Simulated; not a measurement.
CdAg under pressure: fit and missing row

CdAg, Pm-3m, a = 3.346 Å. The structure is a COD entry; whether it is the stable form wasn't checked. The program: r2SCAN, PAW, 500 eV, Γ-centred 12×12×12 mesh on 2 atoms, Gaussian smearing 0.10 eV; no spin polarisation. Cell and atoms are relaxed at each pressure, and no other structure is tried, so the rows at high pressure may lie past a change of phase.

| V (Å³/atom) | P (GPa) |
| --- | --- |
| 12.924 | 90.00 |
| 14.281 | 49.99 |
| 15.698 | 24.98 |
| 16.893 | 11.99 |
| 17.978 | 4.00 |
| ? | 1.00 |
| 18.738 | -0.03 |
| 18.955 | -1.00 |

Task: Take V0 = 18.738 Å³/atom, count pressures from its P0 = -0.03 GPa, fit the third-order Birch–Murnaghan form to the other rows, and predict the missing volume.

Result: With the Eulerian strain f = ½[(V0/V)^(2/3) − 1] and y = (P − P0)/[3f(1 + 2f)^(5/2)], the form is the line y = B0 + 1.5 B0 (B0′ − 4) f. Rows (f, y): 0.14050, 115.0; 0.09926, 106.8; 0.06263, 99.1; 0.03577, 94.2; 0.01399, 89.6; -0.00382, 86.3. Means f = 0.05806, y = 98.500; Σ(Δf)² = 0.01478, ΣΔfΔy = 2.948; the slope is their ratio. y = 86.92 + 199.4 f GPa, so B0 = 86.9 GPa and B0′ = 4 + 2 × (199.4)/(3 × 86.92) = 5.53. P = 1.00 GPa is met at f = 0.00384 (y = 87.69), so V = V0 (1 + 2f)^(−3/2) = 18.524 Å³/atom. The run gave 18.523 Å³/atom, so the fit is 0.001 Å³/atom too high, within the rms miss on the fitted rows (0.003 Å³/atom).

The mesh isn't the same in all rows (12×12×12, 14×14×14).

Timing: 8 of the runs behind this (inputs of 2 atoms) took 35 to 55 s of wall time each (median 43 s), on one thread of Arm Neoverse V1 or Arm Neoverse V2. Among them: r2SCAN cell relaxation, 35 s. Launch command: `dft run input.yaml --threads 1 --pin off --max-ram 2560MiB --backend cpu --events-out ev --progress --plain --runs-dir out`. The hosts were shared with other jobs. The program was a development build.
